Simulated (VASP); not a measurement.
# AlAs (F-43m) in VASP: notebook

Runs on AlAs. Level: PBE. Tasks: G0W0 quasiparticle levels.

Everything below comes from runs of VASP 6.6.1. Logs are shortened: lines on timing, memory, paths and dates and some standing lists are left out, and cuts for length are marked.

## (1) Starting point

The structure is cubic, space group F-43m (No. 216). The conventional cell has a = 5.661 Å, b = 5.661 Å, c = 5.661 Å, α = 90.00°, β = 90.00°, γ = 90.00°. As (site symmetry -43m) is surrounded by 4 Al at 2.45 Å. Al (site symmetry -43m) has 4 As at 2.45 Å as nearest neighbours.

## (2) G0W0 quasiparticle levels, PBE

The input, POSCAR:

```
AlAs
1.0
    0.0000000000      2.8304000000      2.8304000000
    2.8304000000      0.0000000000      2.8304000000
    2.8304000000      2.8304000000      0.0000000000
As Al
1 1
Direct
    0.7500000000      0.7500000000      0.7500000000
    0.0000000000      0.0000000000      0.0000000000
```

The input, INCAR.step1:

```
  ALGO = Fast
  EDIFF = 1E-8
  ENCUT = 450
  GGA = PE
  ISMEAR = 0
  LASPH = True
  LCHARG = False
  LREAL = False
  LWAVE = True
  NELM = 80
  PREC = Accurate
  SIGMA = 0.01
```

The input, INCAR.step2:

```
  ALGO = Exact
  EDIFF = 1E-8
  ENCUT = 450
  GGA = PE
  ISMEAR = 0
  ISTART = 1
  LASPH = True
  LCHARG = False
  LOPTICS = True
  LREAL = False
  LWAVE = True
  NBANDS = 58
  NELM = 1
  PREC = Accurate
  SIGMA = 0.01
```

The input, INCAR.step3:

```
  ALGO = EVGW0
  EDIFF = 1E-8
  ENCUT = 450
  ENCUTGW = 260
  GGA = PE
  ISMEAR = 0
  ISTART = 1
  LASPH = True
  LCHARG = False
  LREAL = False
  LWAVE = False
  NBANDS = 58
  NBANDSGW = 12
  NELMGW = 1
  NOMEGA = 48
  PREC = Accurate
  PRECFOCK = Fast
  SIGMA = 0.01
```

The input, KPOINTS:

```
k-points
0
Gamma
  3 3 3
```

Potentials or basis: VASP PAW PBE potentials, release 64 (As_GW, Al_GW).

On the command line:

```
> cat potpaw_PBE.64/As_GW/POTCAR potpaw_PBE.64/Al_GW/POTCAR > POTCAR
> cp INCAR.step1 INCAR
> mpirun -np 1 vasp_std > vasp.out
> cp INCAR.step2 INCAR
> mpirun -np 1 vasp_std > vasp.out
> cp INCAR.step3 INCAR
> mpirun -np 1 vasp_std > vasp.out
```

OUTCAR:

```text
EDIFF = 1E-8
   ENCUT = 450
   ENCUTGW = 260
   GGA = PE
   ISMEAR = 0
   ISTART = 1
   LASPH = True
   LREAL = False
   NELMGW = 1
   PREC = Accurate
   PRECFOCK = Fast

 Found      4 irreducible k-points:

 Following reciprocal coordinates:
            Coordinates               Weight
  0.000000  0.000000  0.000000      1.000000
  0.333333  0.000000  0.000000      8.000000
  0.333333  0.333333  0.000000      6.000000
 -0.333333  0.333333  0.000000     12.000000
   k-points           NKPTS =      4   k-points in BZ     NKDIM =     27   number of bands    NBANDS=     58
   number of dos      NEDOS =    301   number of ions     NIONS =      2
   total plane-waves  NPLWV =  21952
   dimension x,y,z NGX =    28 NGY =   28 NGZ =   28
   dimension x,y,z NGXF=    56 NGYF=   56 NGZF=   56
   ions per type =               1   1
   NGX,Y,Z   is equivalent  to a cutoff of  11.63, 11.63, 11.63 a.u.
   NGXF,Y,Z  is equivalent  to a cutoff of  23.26, 23.26, 23.26 a.u.
 SYSTEM =  unknown system
   PREC   = accura    normal or accurate (medium, high low for compatibility)
   ISTART =      1    job   : 0-new  1-cont  2-samecut
   ICHARG =      0    charge: 1-file 2-atom 10-const
   ISPIN  =      1    spin polarized calculation?
   LNONCOLLINEAR =      F non collinear calculations
   LSORBIT =      F    spin-orbit coupling
   LASPH  =      T    aspherical Exc in radial PAW
   ENCUT  =  450.0 eV  33.07 Ry    5.75 a.u.   6.92  6.92  6.92*2*pi/ulx,y,z
   NELM   =     60;   NELMIN=  2; NELMDL=  0     # of ELM steps
   EDIFF  = 0.1E-07   stopping-criterion for ELM
   LREAL  =      F    real-space projection
   EDIFFG = 0.1E-06   stopping-criterion for IOM
   NSW    =      0    number of steps for IOM
   IBRION =     -1    ionic relax: 0-MD 1-quasi-New 2-CG
   NFREE  =      0    steps in history (QN), initial steepest desc. (CG)
   ISIF   =      0    stress and relaxation
   ISYM   =      3    0-nonsym 1-usesym 2-fastsym
   POTIM  = 0.5000    time-step for ionic-motion
   TEBEG  =    0.0;   TEEND  =   0.0 temperature during run
   PSTRESS=    0.0 pullay stress
   NELECT =       8.0000    total number of electrons
   NUPDOWN=      -1.0000    fix difference up-down
   EMIN   =  10.00;   EMAX   =-10.00  energy-range for DOS
   EFERMI =   0.00;   METHOD = LEGACY
   ISMEAR =     0;   SIGMA  =   0.01  broadening in eV -4-tet -1-fermi 0-gaus
   EFERMI_NEDOS =   21; number of points for ismear=-14 and -15
   IALGO  =     38    algorithm
   IMIX   =      4    mixing-type and parameters
     AMIX     =   0.40;   BMIX     =  1.00
     AMIX_MAG =   1.60;   BMIX_MAG =  1.00
  volume/ion in A,a.u.               =      22.67       153.02
  Fermi-wavevector in a.u.,A,eV,Ry     =   0.918150  1.735052 11.469706  0.843000
  Thomas-Fermi vector in A             =   2.043199
   LORBIT       =      0    0 simple, 1 ext, 2 COOP (PROOUT), +10 PAW based schemes
   GGA     = PE    functional components
   LHFCALC =     T    Hartree Fock is set to
   PRECFOCK=fast      Normal, Fast or Accurate (Low or Medium for compatibility)
   ENCUT4O =  -1.0   cutoff for four orbital integrals eV
   NKREDX  =     1    reduce k-point grid by
   NKREDY  =     1    reduce k-point grid by
   NKREDZ  =     1    reduce k-point grid by
   AEXX    =    1.0000 exact exchange contribution
   HFSCREEN=    0.0000 screening length (either q_TF or 0.3 A-1)
   HFSCREENC=   0.0000 screening length for correlation (either q_TF or 0.3 A-1)
   ENCUTFOCK=  -1.0 apply spherical cutoff to Coloumb kernel
   IVDW    =     0    specifies the selected vdW correction
   LEPSILON=     F    determine dielectric tensor
   LRPA    =     F    only Hartree local field effects (RPA)
   LRPAFORCE           =     F    calculate RPA forces
   ENCUTGW             = 260.0    cutoff for response function in eV
   ENCUTGWSOFT         = 208.0    soft cutoff for Coulomb kernel in GW response function in eV
   ENCUTLF             =  -1.0    cutoff for local field effects
   NELMGW              =     1    number of iterations in solving QP/BSE equation
   NELMHF              =     1    number of iterations in the inner HF iteration
   NKREDLFX            =     1    NKREDLFY  =   1   NKREDLFZ  =   1
 non-spin polarized calculation
 Gauss-broadening in eV      SIGMA  =   0.01
  energy-cutoff  :      450.00
  volume of cell :       45.35
 maximum number of plane-waves:      1002
  NGX = 16; NGY = 16; NGZ = 16
   NGX = 13   NGY = 13   NGZ = 13
 maximum number of plane-waves:       432

 QP shifts <psi_nk| G(iteration)W_0 |psi_nk>: iteration 1
 for sc-GW calculations column KS-energies equals QP-energies in previous step
 and V_xc(KS)=  KS-energies - (<T + V_ion + V_H > + <T+V_H+V_ion>^1  + <V_x>^1)

 k-point   1 :       0.0000    0.0000    0.0000
  band No.  KS-energies  QP-energies   sigma(KS)   V_xc(KS)     V^pw_x(r,r')   Z            occupation Imag(sigma)

      1      -8.3335      -8.8359     -11.5680     -10.8836     -17.8583       0.7340       2.0000       1.2542
      2       3.5352       3.1278     -11.8234     -11.2966     -13.6193       0.7734       2.0000       0.0658
      3       3.5352       3.1278     -11.8234     -11.2966     -13.6193       0.7734       2.0000       0.0658
      4       3.5352       3.1278     -11.8234     -11.2966     -13.6193       0.7734       2.0000       0.0658
      5       5.5669       6.1321      -9.1864      -9.9194      -5.1830       0.7711       0.0000      -0.0887
      6       7.7457       8.0434      -8.7351      -9.1275      -4.4303       0.7587       0.0000      -0.1116
      7       7.7457       8.0434      -8.7351      -9.1275      -4.4303       0.7587       0.0000      -0.1116
      8       7.7457       8.0434      -8.7351      -9.1275      -4.4303       0.7587       0.0000      -0.1116
      9      12.3652      12.3581      -7.4475      -7.4384      -2.1530       0.7912       0.0000      -0.3523
     10      12.4762      12.7883      -8.6576      -9.0745      -3.6484       0.7486       0.0000      -0.2119
     11      12.4762      12.7883      -8.6576      -9.0745      -3.6484       0.7486       0.0000      -0.2119
     12      14.9039      14.9184      -7.5458      -7.5650      -1.9594       0.7571       0.0000      -0.5374

 k-point   2 :       0.3333    0.0000    0.0000
  band No.  KS-energies  QP-energies   sigma(KS)   V_xc(KS)     V^pw_x(r,r')   Z            occupation Imag(sigma)

      1      -7.3746      -7.7526     -11.7637     -11.2378     -17.7919       0.7188       2.0000       1.0412
      2      -0.9945      -1.5482     -10.7238      -9.9705     -13.6264       0.7351       2.0000       0.1915
      3       2.8607       2.4097     -11.6170     -11.0331     -13.5167       0.7723       2.0000       0.0723
      4       2.8607       2.4097     -11.6170     -11.0331     -13.5167       0.7723       2.0000       0.0723
      5       5.8524       6.2200      -8.7716      -9.2496      -4.7830       0.7690       0.0000      -0.0858
      6       8.3245       8.5963      -8.5617      -8.9184      -4.1428       0.7622       0.0000      -0.1287
      7       8.3245       8.5963      -8.5617      -8.9184      -4.1428       0.7622       0.0000      -0.1287
      8      11.0141      11.2231      -8.6655      -8.9468      -3.6931       0.7429       0.0000      -0.2434
      9      12.5134      12.7465      -8.5552      -8.8664      -3.4158       0.7488       0.0000      -0.2826
     10      12.5134      12.7465      -8.5552      -8.8664      -3.4158       0.7488       0.0000      -0.2826
     11      12.8667      12.9546      -7.7878      -7.9010      -2.5536       0.7769       0.0000      -0.3522
     12      17.4350      17.6837      -8.4471      -8.7841      -2.4028       0.7381       0.0000      -0.6777

 k-point   3 :       0.3333    0.3333    0.0000
  band No.  KS-energies  QP-energies   sigma(KS)   V_xc(KS)     V^pw_x(r,r')   Z            occupation Imag(sigma)

      1      -7.0304      -7.3818     -11.8686     -11.3657     -17.7612       0.6986       2.0000       0.9523
      2      -0.7874      -1.2932     -11.0126     -10.3265     -13.8609       0.7373       2.0000       0.1766
      3       1.7176       1.2049     -11.2067     -10.5225     -13.3551       0.7492       2.0000       0.0903
      4       1.7176       1.2049     -11.2067     -10.5225     -13.3551       0.7492       2.0000       0.0903
      5       5.4596       5.5760      -8.0109      -8.1614      -4.0975       0.7732       0.0000      -0.0826
      6       6.4823       6.6747      -8.2794      -8.5278      -4.2607       0.7746       0.0000      -0.0894
      7      11.6514      12.0247      -9.2832      -9.7903      -4.1102       0.7361       0.0000      -0.2656
      8      11.6514      12.0247      -9.2832      -9.7903      -4.1102       0.7361       0.0000      -0.2656
      9      12.5422      13.0290      -9.3466      -9.9870      -4.2387       0.7601       0.0000      -0.2982
     10      14.4171      14.6989      -8.7309      -9.1078      -3.2591       0.7478       0.0000      -0.4004
     11      17.1580      17.3512      -8.2530      -8.5136      -2.2750       0.7418       0.0000      -0.6571
     12      17.7947      18.0055      -8.6469      -8.9272      -2.5871       0.7521       0.0000      -0.8063

 k-point   4 :      -0.3333    0.3333    0.0000
  band No.  KS-energies  QP-energies   sigma(KS)   V_xc(KS)     V^pw_x(r,r')   Z            occupation Imag(sigma)

      1      -6.4707      -6.7787     -12.1799     -11.7396     -17.8755       0.6995       2.0000       0.8426
      2      -1.5717      -2.1388     -10.7549      -9.9715     -13.9439       0.7239       2.0000       0.2200
      3      -0.0239      -0.6088     -10.4391      -9.6573     -12.8616       0.7483       2.0000       0.1335
      4       1.9771       1.4784     -11.3084     -10.6486     -13.3800       0.7557       2.0000       0.0845
      5       6.0685       6.2327      -8.1322      -8.3442      -4.1209       0.7747       0.0000      -0.0888
      6       9.8457      10.1351      -9.0594      -9.4415      -4.5482       0.7574       0.0000      -0.1703
      7      10.7797      11.1112      -8.8707      -9.3165      -3.8466       0.7434       0.0000      -0.2364
      8      11.0997      11.4748      -9.0493      -9.5561      -3.9735       0.7401       0.0000      -0.2439
      9      11.4261      11.7309      -8.8579      -9.2668      -3.8189       0.7452       0.0000      -0.2412
     10      12.3724      12.5975      -8.5661      -8.8635      -3.5306       0.7569       0.0000      -0.2651
     11      17.8105      17.9073      -7.8911      -8.0199      -2.0343       0.7509       0.0000      -0.6921
     12      18.2421      18.3268      -8.0353      -8.1484      -2.0993       0.7491       0.0000      -0.7598
```

Wall time 24 s (1 thread of Intel Xeon 6975P-C (Granite Rapids), shared host); peak memory 0.44 GiB.

The run converged, but some of its settings lie outside the range that counts as converged, so its numbers aren't taken as properties of the crystal.

Results:

| Property | Result |
| --- | --- |
| Band gap on the k mesh, mean-field level | 1.92 eV, indirect (least direct gap 2.03 eV) |
| Quasiparticle gap | 2.45 eV |
| Least direct quasiparticle gap | 3.00 eV |

Caveat: the k mesh is coarse (spacing up to 0.64 Å⁻¹), so the values aren't converged; bands, screening cutoff and mesh are small and nothing is extrapolated, so the quasiparticle values aren't converged; an odd mesh through Γ misses points on the zone boundary, where band edges often lie.

(Continued in part 2 of 2.)
